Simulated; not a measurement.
Input

```yaml
crystal:
  lattice:
    - [-1.9533118782, 1.9569448328, 1.5914116769]
    - [1.9569448328, -1.9533118782, 1.5914116769]
    - [1.9520027364, 1.9520027364, -1.5870079255]
  atoms:
    - { symbol: Pa, position: [0.0, 0.0, 0.0] }
hamiltonian:
  xc: pbe
  pseudopotentials:
    kind: paw
    paw:
      Pa: "pseudopotentials/Pa.paw"
basis:
  ecutwfc: 420
  fft_grid_basis: typed
kpoints:
  mp_grid: { grid: [21, 21, 19], shift: [0, 0, 0] }
magnetization:
  spin_polarized: false
scf:
  occupations: { method: fermi_dirac, width: 0.1 }
```

and its output:

```
band count auto-derived: 16 (N_el = 13.0; filled up to band 7; 11 by the electrons, moments and atoms)
Engine: dft, x86_64-unknown-linux-gnu
Pseudopotentials: kind: paw
Pseudopotential: Pa, paw, valence charge 13, recommended cutoff 420 eV (normal) 
Functional definition: PBE
  parameter kappa = 0.804
  parameter beta = 0.06672455060314922
  exchange = pbe_x(kappa = kappa, mu = beta*pi^2/3)
  correlation = pbe_c(beta = beta)
Crystal: 1 atoms, lattice volume = 24.317 Å³
Basis set: ecut = 420 eV, 497 PW (Γ)
Bands: 16, of which v1, the nominal top of the filled ones, is band 7 counted from 1 (6 counted from 0)
Symmetry: 4 space group operations
Space group: C2/m (ITA 12), of the structure as read, at distance tolerance 2.9e-5 Å
k-points: 2200 of 8379
Non-local potential: Pa, projectors of the file, l = 0: 3, l = 1: 2, l = 2: 2, l = 3: 3
PAW form: soft (Blöchl's): semilocal exchange-correlation on the pseudo side does not see the compensation charge
PAW one-centre angular grid: Pa, 590 points (default); XC on 64 Gauss nodes
Initial density: superposition of atomic densities (neutral atoms: chi_scale 0, normalization atom), corrected by the library's trained network
Initial wavefunctions: pseudopotential atomic-orbital guess
Functional: x = pbe(κ = 0.804, μ = 0.2195149727645171), c = pbe(β = 0.06672455060314922)
SCF iter   1: F=—  HF=-13647.842628 eV  |F-HF|=—  |Δ(HF+E_count)|=         —  Δρ=1.11e-2  dr2=1.04e-2  ethr=1.77e-3  ⟨swp⟩=5.7  Hψ=204417  notcnv=0
SCF iter   2: F=—  HF=-13647.846138 eV  |F-HF|=—  |Δ(HF+E_count)|=   3.51e-3  Δρ=6.60e-3  dr2=4.10e-3  ethr=8.01e-5  ⟨swp⟩=1.0  Hψ=52800  notcnv=0
SCF iter   3: F=—  HF=-13647.847754 eV  |F-HF|=—  |Δ(HF+E_count)|=   1.62e-3  Δρ=5.47e-4  dr2=7.13e-5  ethr=3.16e-5  ⟨swp⟩=1.9  Hψ=41373  notcnv=0
SCF iter   4: F=—  HF=-13647.847737 eV  |F-HF|=—  |Δ(HF+E_count)|=   1.64e-5  Δρ=1.68e-4  dr2=5.93e-6  ethr=5.48e-7  ⟨swp⟩=2.5  Hψ=47918  notcnv=0
SCF iter   5: F=—  HF=-13647.847735 eV  |F-HF|=—  |Δ(HF+E_count)|=   1.85e-6  Δρ=2.45e-5  dr2=1.07e-7  ethr=4.56e-8  ⟨swp⟩=2.0  Hψ=46146  notcnv=0
SCF iter   6: F=-13647.847735 eV  HF=-13647.847735 eV  |F-HF|=3.89e-10  |Δ(HF+E_count)|=   1.23e-8  Δρ=2.64e-6  dr2=1.07e-9  ethr=7.69e-10  ⟨swp⟩=2.0  Hψ=58731  notcnv=0
SCF 1 converged in 6 iterations: F = -13647.847735 eV  dr2 = 1.07e-9
SCF converged after 6 iterations
Free energy (F): -13647.847735 eV
Harris-Foulkes:  -13647.847735 eV  (|F-HF|=3.89e-10)
Internal energy: -13647.769086 eV  (E = F + TS)
E sigma→0 (E₀):  -13647.808411 eV
Entropy (-TS):   -0.078649 eV (-78.649 meV/atom)
Fermi energy:    20.618937 eV
--- Per-component energies (eV) ---
  E_band       = 69.619624
  E_kinetic    = 252.615672
  E_local      = -273.357787  (includes V_loc(G=0)·N_el)
  E_nonlocal   = 190.498199
  E_hartree    = 90.741422
  E_xc         = -236.790908
  E_vxc        = -180.810515  (∫ρ·V_xc dr)
  E_paw        = -12460.515296  (= ΣΔE_a)
  E_vpaw       = -100.809071  (= ΣTr[D̂ρ^β])
  E_aug_tail   = 0.000003  (compensation charges beyond the density's cutoff)
  E_ewald      = -1210.960391
  E_smearing   = -0.078649  (= −TS)
  E_closure    = 0.000000  (closes the sum)
  Σ components = -13647.847735   (vs F -13647.847735, Δ=0.00e0)
```

The run behind this needed 12 s on 4 threads (processor not recorded). The program was a development build.
